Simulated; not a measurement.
ScF3:

```
Sc F
1.0
     4.01245    0.00000    0.00000
     0.00000    4.01245    0.00000
     0.00000    0.00000    4.01245
Sc F
1 3
Direct
  0.00000 0.00000 0.00000
  0.00000 0.00000 0.50000
  0.00000 0.50000 0.00000
  0.50000 0.00000 0.00000
```

Program: an electronic-structure code. Alike in all runs: cell as given.

**Question.** Order these runs on this cell by their band gap on the k mesh, lowest first.
A. level PBEsol+U; potentials or basis all-electron LAPW, scalar-relativistic; spin off; U Sc d U = 8 eV; k mesh 7 × 7 × 7; cutoff (eV) 500; smearing cold 0.15 eV; start of the occupations auto; double counting fll; hubbard projectors atomic; basis error allowed 0.001 eV/atom; other keys basis.ecutwfc = 500
B. level PBEsol+U; potentials or basis all-electron LAPW, scalar-relativistic; spin off; U Sc d U = 2 eV; k mesh 7 × 7 × 7; cutoff (eV) 384; smearing fixed; start of the occupations auto; double counting fll; hubbard projectors ortho-atomic; basis error allowed 0.001 eV/atom; other keys scf.algorithm = density_mixing
C. level PBE; potentials or basis all-electron LAPW, scalar-relativistic; spin off; k mesh 5 × 5 × 5; cutoff (eV) 338; smearing fermi-dirac 0.02 eV; basis error allowed 0.003 eV/atom
D. level PBE+U; potentials or basis all-electron LAPW, inner shells corrected to Dirac's equation; spin collinear, random start; U Sc d U = 3 eV; k mesh 7 × 7 × 7; cutoff (eV) 384; smearing gaussian 0.025 eV; start of the occupations hund; double counting fll; hubbard projectors ortho-atomic; empty bands summed for spectra up to 25 eV; optics k mesh 7 × 7 × 7; basis error allowed 0.001 eV/atom
E. level PBEsol+D4+U; potentials or basis all-electron LAPW, relativistic spinors; spin SOC, no magnetisation; U Sc d U = 4.5 eV; k mesh 5 × 5 × 5; cutoff (eV) 387; smearing fixed; start of the occupations auto; double counting fll; hubbard projectors ortho-atomic; empty bands summed for spectra up to 6 eV; optics k mesh 5 × 5 × 5; basis error allowed 0.001 eV/atom

**Answer.** C (6.40 eV), B (6.78 eV), D (7.08 eV), E (7.44 eV), A (7.59 eV).

Caveats: U is the effective U less J, on atomic orbitals that reach past the spheres (some runs); an odd mesh through Γ misses points on the zone boundary, where band edges often lie (some runs); spectra need much finer meshes, so this one isn't converged (some runs); independent-particle spectra lack excitons (some runs); local fields are left out (some runs); local fields and the highest empty bands are left out, which lowers the real part by some percent in wide-gap crystals (some runs); the typed start of the occupations wasn't kept (some runs).

Run times: 5 timed runs behind this (inputs of 4 atoms) took 1.8 to 55 s of wall time each (median 20 s), on 2 threads of Arm Neoverse V1 or Intel Xeon 6975P-C (Granite Rapids). For example: PBE single point, 1.8 s; PBEsol+U band structure, 20 s. Launch command: `dft run input.yaml --threads 2 --pin off --max-ram 6144MiB --backend cpu --events-out ev --progress --plain --runs-dir out`. Each time covers all that its run computed. The hosts were shared, so the times are rough. The program was a development build.
